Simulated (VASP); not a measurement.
# CdTe (P3_121) in VASP: settings compared

The runs below take CdTe through single point, with LDA, PBEsol+D3.

Everything below comes from runs of VASP 6.6.1. Logs are shortened: lines on timing, memory, paths and dates and some standing lists are left out, and cuts for length are marked.

## (1) Starting point

It takes space group P3_121 (No. 152, trigonal). The conventional cell has a = 4.624 Å, b = 4.624 Å, c = 10.500 Å, α = 90.00°, β = 90.00°, γ = 120.00°. Te (site symmetry 2) has 4 Cd at 2.89 to 2.91 Å as nearest neighbours. Around Cd (site symmetry 2) lie 4 Te at 2.89 to 2.91 Å.

Measurements of this composition are mostly on another form, of space group No. 216.

## (2) Single point, LDA

File INCAR:

```
PREC     = Accurate       # precision mode
ENCUT    = 550            # plane-wave cutoff, eV
EDIFF    = 1E-6           # SCF threshold, eV
ISMEAR   = 0              # smearing method
SIGMA    = 0.05           # smearing width, eV
LREAL    = False          # projectors in reciprocal space
LASPH    = True           # aspherical terms in the spheres
NELM     = 100            # most SCF steps
ALGO     = Fast           # electronic algorithm
ISIF     = 2              # what is computed and relaxed
LWAVE    = False          # write WAVECAR
LCHARG   = False          # write CHGCAR
```

File KPOINTS:

```
Automatic mesh
0
Gamma
  7 7 3
```

File POSCAR:

```
CdTe
1.0
    4.6240263021      0.0000000000      0.0000000000
   -2.3120131510      4.0045242454      0.0000000000
    0.0000000000      0.0000000000     10.5000722100
Te Cd
3 3
Direct
    0.4973574600      0.4973574600      0.5000000000
    0.0000000000      0.5026425400      0.1666666667
    0.5026425400      0.0000000000      0.8333333333
    0.4938834100      0.4938834100      0.0000000000
    0.0000000000      0.5061165900      0.6666666667
    0.5061165900      0.0000000000      0.3333333333
```

Potentials or basis: VASP PAW LDA potentials, release 64 (Te_GW, Cd_GW).

Started as:

```
$ cat potpaw_LDA.64/Te_GW/POTCAR potpaw_LDA.64/Cd_GW/POTCAR > POTCAR
$ mpirun -np 1 vasp_std > vasp.out
```

OUTCAR:

```text
PREC = Accurate
   ENCUT = 550
   EDIFF = 1E-6
   ISMEAR = 0
   LREAL = False
   LASPH = True
   NELM = 100
   ISIF = 2

 ion  position               nearest neighbor table
   1  0.497  0.497  0.500-   6 2.89   5 2.89   6 2.91   5 2.91
   2  0.000  0.503  0.167-   6 2.89   4 2.89   6 2.91   4 2.91
   3  0.503  0.000  0.833-   5 2.89   4 2.89   5 2.91   4 2.91
   4  0.494  0.494  0.000-   3 2.89   2 2.89   3 2.91   2 2.91
   5  0.000  0.506  0.667-   3 2.89   1 2.89   3 2.91   1 2.91
   6  0.506  0.000  0.333-   2 2.89   1 2.89   2 2.91   1 2.91

  LATTYP: Found a hexagonal cell.
 ALAT       =     4.6240263021
 C/A-ratio  =     2.2707639455

  Lattice vectors:

 A1 = (   4.6240263021,   0.0000000000,   0.0000000000)
 A2 = (  -2.3120131510,   4.0045242454,   0.0000000000)
 A3 = (   0.0000000000,   0.0000000000,  10.5000722100)

Analysis of symmetry for initial positions (statically):
=====================================================================
 Subroutine PRICEL returns:
 Original cell was already a primitive cell.

 Routine SETGRP: Setting up the symmetry group for a
 hexagonal supercell.

 Subroutine GETGRP returns: Found  6 space group operations
 (whereof  2 operations were pure point group operations)
 out of a pool of 24 trial point group operations.

The static configuration has the point symmetry C_2 .
 The point group associated with its full space group is D_3 .

Analysis of symmetry for dynamics (positions and initial velocities):
=====================================================================
 Subroutine PRICEL returns:
 Original cell was already a primitive cell.

 Routine SETGRP: Setting up the symmetry group for a
 hexagonal supercell.

 Subroutine GETGRP returns: Found  6 space group operations
 (whereof  2 operations were pure point group operations)
 out of a pool of 24 trial point group operations.

The dynamic configuration has the point symmetry C_2 .
 The point group associated with its full space group is D_3 .

 Subroutine INISYM returns: Found  6 space group operations
 (whereof  2 operations are pure point group operations),
 and found     1 'primitive' translations

----------------------------------------------------------------------------------------

                                     Primitive cell

  volume of cell :     194.4301

  direct lattice vectors                    reciprocal lattice vectors
     4.624026302  0.000000000  0.000000000     0.216261746  0.124858777  0.000000000
    -2.312013151  4.004524245  0.000000000     0.000000000  0.249717554  0.000000000
     0.000000000  0.000000000 10.500072210     0.000000000  0.000000000  0.095237440

  length of vectors
     4.624026302  4.624026302 10.500072210     0.249717554  0.249717554  0.095237440

  position of ions in fractional coordinates (direct lattice)
     0.497357460  0.497357460  0.500000000
     1.000000000  0.502642540  0.166666667
     0.502642540  0.000000000  0.833333333
     0.493883410  0.493883410  0.000000000
     1.000000000  0.506116590  0.666666667
     0.506116590  0.000000000  0.333333333

  ion indices of the primitive-cell ions
   primitive index   ion index
                 1           1
                 2           2
                 3           3
                 4           4
                 5           5
                 6           6

----------------------------------------------------------------------------------------

 KPOINTS: Automatic mesh

Automatic generation of k-mesh.
 Grid dimensions read from file:
 generate k-points for:    7    7    3

 Generating k-lattice:

  Cartesian coordinates                     Fractional coordinates (reciprocal lattice)
     0.030894535  0.017836968  0.000000000     0.142857143 -0.000000000  0.000000000
     0.000000000  0.035673936  0.000000000     0.000000000  0.142857143  0.000000000
     0.000000000  0.000000000  0.031745813     0.000000000  0.000000000  0.333333333

  Length of vectors
     0.035673936  0.035673936  0.031745813

  Shift w.r.t. Gamma in fractional coordinates (k-lattice)
     0.000000000  0.000000000  0.000000000

 Subroutine IBZKPT returns following result:
 ===========================================

 Found     20 irreducible k-points:

 Following reciprocal coordinates:
            Coordinates               Weight
  0.000000  0.000000  0.000000      1.000000
  0.142857  0.000000  0.000000      6.000000
  0.285714  0.000000  0.000000      6.000000
  0.428571  0.000000  0.000000      6.000000
  0.142857  0.142857  0.000000      6.000000
  0.285714  0.142857  0.000000     12.000000
[... 12 lines left out ...]
  0.428571  0.142857  0.333333     12.000000
  0.285714  0.285714  0.333333     12.000000
   k-points           NKPTS =     20   k-points in BZ     NKDIM =     20   number of bands    NBANDS=     32
   number of dos      NEDOS =    301   number of ions     NIONS =      6
   total plane-waves  NPLWV = 103680
   dimension x,y,z NGX =    36 NGY =   36 NGZ =   80
   dimension x,y,z NGXF=    72 NGYF=   72 NGZF=  160
   ions per type =               3   3
   NGX,Y,Z   is equivalent  to a cutoff of  12.94, 12.94, 12.67 a.u.
   NGXF,Y,Z  is equivalent  to a cutoff of  25.89, 25.89, 25.33 a.u.
 SYSTEM =  unknown system
   PREC   = accura    normal or accurate (medium, high low for compatibility)
   ISTART =      0    job   : 0-new  1-cont  2-samecut
   ICHARG =      2    charge: 1-file 2-atom 10-const
   ISPIN  =      1    spin polarized calculation?
   LNONCOLLINEAR =      F non collinear calculations
   LSORBIT =      F    spin-orbit coupling
   LASPH  =      T    aspherical Exc in radial PAW
   ENCUT  =  550.0 eV  40.42 Ry    6.36 a.u.   8.84  8.84 20.08*2*pi/ulx,y,z
   NELM   =    100;   NELMIN=  2; NELMDL= -5     # of ELM steps
   EDIFF  = 0.1E-05   stopping-criterion for ELM
   LREAL  =      F    real-space projection
   EDIFFG = 0.1E-04   stopping-criterion for IOM
   NSW    =      0    number of steps for IOM
   IBRION =     -1    ionic relax: 0-MD 1-quasi-New 2-CG
   NFREE  =      0    steps in history (QN), initial steepest desc. (CG)
   ISIF   =      2    stress and relaxation
   ISYM   =      2    0-nonsym 1-usesym 2-fastsym
   POTIM  = 0.5000    time-step for ionic-motion
   TEBEG  =    0.0;   TEEND  =   0.0 temperature during run
   PSTRESS=    0.0 pullay stress
   NELECT =      54.0000    total number of electrons
   NUPDOWN=      -1.0000    fix difference up-down
   EMIN   =  10.00;   EMAX   =-10.00  energy-range for DOS
   EFERMI =   0.00;   METHOD = LEGACY
   ISMEAR =     0;   SIGMA  =   0.05  broadening in eV -4-tet -1-fermi 0-gaus
   EFERMI_NEDOS =   21; number of points for ismear=-14 and -15
   IALGO  =     68    algorithm
   IMIX   =      4    mixing-type and parameters
     AMIX     =   0.40;   BMIX     =  1.00
     AMIX_MAG =   1.60;   BMIX_MAG =  1.00
  volume/ion in A,a.u.               =      32.41       218.68
  Fermi-wavevector in a.u.,A,eV,Ry     =   1.068116  2.018446 15.522491  1.140871
  Thomas-Fermi vector in A             =   2.203754
   LORBIT       =      0    0 simple, 1 ext, 2 COOP (PROOUT), +10 PAW based schemes
   GGA     = CA    functional components
   LHFCALC =     F    Hartree Fock is set to
   AEXX    =    0.0000 exact exchange contribution
   IVDW    =     0    specifies the selected vdW correction
   LEPSILON=     F    determine dielectric tensor
   LRPA    =     F    only Hartree local field effects (RPA)
 non-spin polarized calculation
 RMM-DIIS sequential band-by-band and
 Gauss-broadening in eV      SIGMA  =   0.05
  energy-cutoff  :      550.00
  volume of cell :      194.43
 maximum number of plane-waves:      5712
 NGX is ok and might be reduce to    36
   NGX = 17   NGY = 17   NGZ = 41

 number of electron      54.0000000 magnetization

 Free energy of the ion-electron system (eV)
  ---------------------------------------------------
  ext. energy  EPLUGINS =         0.00000000
  ---------------------------------------------------
  free energy    TOTEN  =       -17.49934837 eV

  energy without entropy =      -17.49855677  energy(sigma->0) =      -17.49895257

 E-fermi :   3.6084     XC(G=0):  -9.3265

 val. band max:        3.5862542126   @ k =   0.0000   0.0000   0.0000
 cond. band min:       4.7130656967   @ k =   0.1429   0.0000   0.0000
 fundamental gap:      1.1268114841
 Fermi energy:         3.6084090008

 k-point     1 :       0.0000    0.0000    0.0000
  band No.  band energies     occupation
      1      -7.6902      2.00000
      2      -7.0984      2.00000
      3      -7.0984      2.00000
      4      -4.7747      2.00000
      5      -4.7747      2.00000
      6      -4.6299      2.00000
[... 24 lines left out ...]
     31       7.5645      0.00000
     32       7.5646      0.00000

 k-point     2 :       0.1429    0.0000    0.0000
  band No.  band energies     occupation
      1      -7.6045      2.00000
      2      -7.0803      2.00000
      3      -7.0706      2.00000
      4      -4.7549      2.00000
      5      -4.7518      2.00000
      6      -4.6335      2.00000
[... 24 lines left out ...]
     31       7.2854      0.00000
     32       7.8007      0.00000

 k-point     3 :       0.2857    0.0000    0.0000
  band No.  band energies     occupation
      1      -7.3887      2.00000
      2      -7.0415      2.00000
      3      -7.0188      2.00000
      4      -4.7154      2.00000
      5      -4.7116      2.00000
      6      -4.6590      2.00000
[... 24 lines left out ...]
     31       6.9406      0.00000
     32       7.2863      0.00000

 k-point     4 :       0.4286    0.0000    0.0000
  band No.  band energies     occupation
      1      -7.1616      2.00000
      2      -7.0205      2.00000
      3      -7.0086      2.00000
      4      -4.7023      2.00000
      5      -4.6850      2.00000
      6      -4.6791      2.00000
[... 514 lines left out ...]
     31       6.9602      0.00000
     32       7.5298      0.00000

 k-point    19 :       0.4286    0.1429    0.3333
  band No.  band energies     occupation
      1      -7.0806      2.00000
      2      -7.0292      2.00000
      3      -7.0055      2.00000
      4      -4.7315      2.00000
      5      -4.6582      2.00000
      6      -4.6391      2.00000
[... 24 lines left out ...]
     31       7.0284      0.00000
     32       7.4564      0.00000

 k-point    20 :       0.2857    0.2857    0.3333
  band No.  band energies     occupation
      1      -7.0643      2.00000
      2      -7.0341      2.00000
      3      -6.9818      2.00000
      4      -4.7449      2.00000
      5      -4.6355      2.00000
      6      -4.6087      2.00000
[... 24 lines left out ...]
     31       7.4941      0.00000
     32       7.7660      0.00000

------------------------ aborting loop because EDIFF is reached ----------------------------------------

  FORCE on cell =-STRESS in cart. coord.  units (eV):
  Direction    XX          YY          ZZ          XY          YZ          ZX
  --------------------------------------------------------------------------------------
  -------------------------------------------------------------------------------------
  Total       -4.8694346     -4.8694346     -5.5821151     -0.0000000      0.0000000     -0.0000000
  in kB      -40.1259759    -40.1259759    -45.9987322     -0.0000000      0.0000000     -0.0000000
  external PRESSURE =     -42.0835613 kB  Pullay stress =       0.0000000 kB

 VOLUME and BASIS-vectors are now :
 -----------------------------------------------------------------------------
  energy-cutoff  :      550.00
  volume of cell :      194.43
      direct lattice vectors                 reciprocal lattice vectors
     4.624026302  0.000000000  0.000000000     0.216261746  0.124858777  0.000000000
    -2.312013151  4.004524245  0.000000000     0.000000000  0.249717554  0.000000000
     0.000000000  0.000000000 10.500072210     0.000000000  0.000000000  0.095237440

 POSITION                                       TOTAL-FORCE (eV/Angst)
 -----------------------------------------------------------------------------------
      1.14990      1.99168      5.25004         0.007016      0.012152     -0.000000
     -1.16212      2.01284      1.75001         0.007016     -0.012152     -0.000000
      2.32423      0.00000      8.75006        -0.014032      0.000000     -0.000000
      1.14186      1.97777      0.00000         0.003099      0.005368     -0.000000
     -1.17015      2.02676      7.00005         0.003099     -0.005368     -0.000000
      2.34030      0.00000      3.50002        -0.006199     -0.000000      0.000000
 -----------------------------------------------------------------------------------
    total drift:                               -0.000003     -0.000004     -0.000000

  FREE ENERGIE OF THE ION-ELECTRON SYSTEM (eV)
  ---------------------------------------------------
  free  energy   TOTEN  =       -17.4993483700 eV

  energy  without entropy=      -17.4985567699  energy(sigma->0) =      -17.49895257
```

It took 3.2 min on 1 thread of Intel Xeon Platinum 8375C at 2.90GHz (Ice Lake), shared host; peak memory 0.32 GiB.

What came out:

| Property | Result |
| --- | --- |
| Free energy | -17.4993 eV |
| Pressure | -4.2 GPa |
| Largest force | 0.014 eV/Å |
| Band gap on the k mesh | none (metal or under the smearing width) |

Forces in eV/Å, atoms in the order of the input:
```
Te   0.007  0.012  0.000
Te   0.007 -0.012  0.000
Te  -0.014  0.000  0.000
Cd   0.003  0.005  0.000
Cd   0.003 -0.005  0.000
Cd  -0.006  0.000  0.000
```

The run has no spin-orbit coupling, so splittings on Te are missing.

(Part 1 of 2 ends here.)
